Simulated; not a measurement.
Runs of the program on GaAs. The structure is orthorhombic, space group Imm2 (No. 44). Conventional cell: a = 4.956 Å, b = 5.263 Å, c = 2.970 Å, α = 90.00°, β = 90.00°, γ = 90.00°. Around As (site symmetry mm2) lie 4 Ga at 2.67 to 2.69 Å and 2 As at 2.97 Å. Ga (site symmetry mm2) is surrounded by 4 As at 2.67 to 2.69 Å and 2 Ga at 2.97 Å. Measurements of this composition are mostly on another form, of space group No. 216.

| task | level | spin | cell | k mesh | points for each segment of the path | gap on the mesh (eV) | pressure (GPa) | relaxed volume (Å³/atom) | largest force (eV/Å) |
| --- | --- | --- | --- | --- | --- | --- | --- | --- | --- |
| band structure | LDA | off | as given | 10 × 10 × 10 | 14 | none | -5.6 | - | 0.03 |
| band structure | PBEsol | off | as given | 10 × 10 × 10 | 14 | none | (b) | - | 0.02 |
| relaxation of cell and atoms | PBEsol | off | relaxed | 10 × 10 × 10 | - | none | 0.0 | (a) | - |
| band structure | LDA | SOC, no magnetisation | as given | 7 × 7 × 7 | 14 | none | -5.5 | - | 0.03 |
| relaxation of cell and atoms | LDA | off | relaxed | 10 × 10 × 10 | - | none | 0.0 | 17.81 | - |

Alike in all rows: potentials or basis built-in PAW; cutoff (eV) 420; smearing fermi-dirac 0.05 eV.

Estimate the missing entries.

(a) 18.28; (b) -3.8.

Caveats: the PAW data sets come from PBE, with cores solved anew for the run's functional, which leaves a small shift of forces and pressure; the plane-wave basis is chosen anew once the cell has moved, so the energies of steps on either side of that aren't comparable (some runs).

A k mesh can miss the band edges, and rows without SOC leave out spin-orbit coupling on As, Ga.

A gap of «none» marks a metal or a gap under the smearing width.

Runs at the PBE level aren't shown here.

Wall-clock times with 2 atoms in the input: PBEsol band structure, 12 s; LDA band structure, 16 s; LDA band structure with spin-orbit coupling, 26 s; LDA cell relaxation, 60 s; PBEsol cell relaxation, 71 s. They ran on 2 threads of Arm Neoverse V1. Launch command: `dft run input.yaml --threads 2 --pin off --max-ram 5632MiB --backend cpu --events-out ev --progress --plain --runs-dir out`. Each time covers all that its run computed. The hosts were shared, so the times are rough. The program was a development build.
